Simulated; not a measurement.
Runs of the program on SnSb (Stistaite). It takes space group R-3m (No. 166, trigonal). The conventional cell has a = 4.307 Å, b = 4.307 Å, c = 10.721 Å, α = 90.00°, β = 90.00°, γ = 120.00°. Sb (site symmetry -3m) has 6 Sn at 3.06 Å as nearest neighbours. Around Sn (site symmetry -3m) lie 6 Sb at 3.06 Å.

```csv
level,pressure (GPa),relaxed volume (Å³/atom)
BLYP,0.0,(b)
LDA,0.0,27.53
revPBE,0.0,(a)
RPBE,0.0,30.50
PBEsol,0.0,28.20
```

Alike in all rows: task relaxation of cell and atoms; potentials or basis all-electron LAPW, scalar-relativistic; no spin polarisation; cell relaxed; k mesh 8 × 8 × 8; smearing fermi-dirac 0.05 eV; basis error allowed 0.001 eV/atom.

Question: Fill in the values left out.

Answer: (a) 30.25; (b) 32.31.

Runs at the PBE level aren't shown here.

Cost: 5 timed runs behind this (inputs of 2 atoms) needed 16 to 23 s of wall time each (median 21 s), on one thread of AMD EPYC 9R45 (Zen 5). The hosts were shared with other jobs. The program was a development build.
